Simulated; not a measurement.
Crystal: AlIr.

```
CELL_PARAMETERS angstrom
2.99455 0.00000 0.00000
0.00000 2.99455 0.00000
0.00000 0.00000 2.99455
ATOMIC_POSITIONS crystal
Ir 0.50000 0.50000 0.50000
Al 0.00000 0.00000 0.00000
```

The cell comes from a database or a generator and needn't be the stable form of this composition.

Base run:

* Program: an electronic-structure code
* Functional: PBEsol0
* Potentials or basis: built-in PAW
* Cutoff: 420 eV (not typed: the program's choice for these potentials)
* k mesh: 5 × 5 × 5
* Occupations: fermi-dirac, width 0.05 eV
* Spin: no spin polarisation

Its results: band gap on the k mesh 2.18 eV, indirect (least direct gap 3.67 eV); pressure -7.8 GPa.

**Question.** The run is repeated on the same cell with these changes: functional from PBEsol0 to PBE0. What comes out?

**Answer.** Band gap on the k mesh 2.18 eV, indirect (least direct gap 3.70 eV); pressure -3.4 GPa.

Caveats: odd divisions of the mesh miss points on the zone boundary, where band edges often lie, so the gap on the mesh can be too wide; spin-orbit coupling is left out, which moves the levels of the heavy elements; the PAW data sets come from PBE, with cores solved anew for the run's functional, which leaves a small shift of forces and pressure; the thresholds are loose for stress.

A k mesh can miss the band edges.

Wall time of the runs with 2 atoms in the input: PBE0 single point, 9.9 s; PBEsol0 single point, 20 s. They ran on one NVIDIA H100 GPU, with 2 threads of AMD EPYC 7R13 (Zen 3). This isn't a like-for-like benchmark. The hosts were shared with other jobs. The program was a development build.
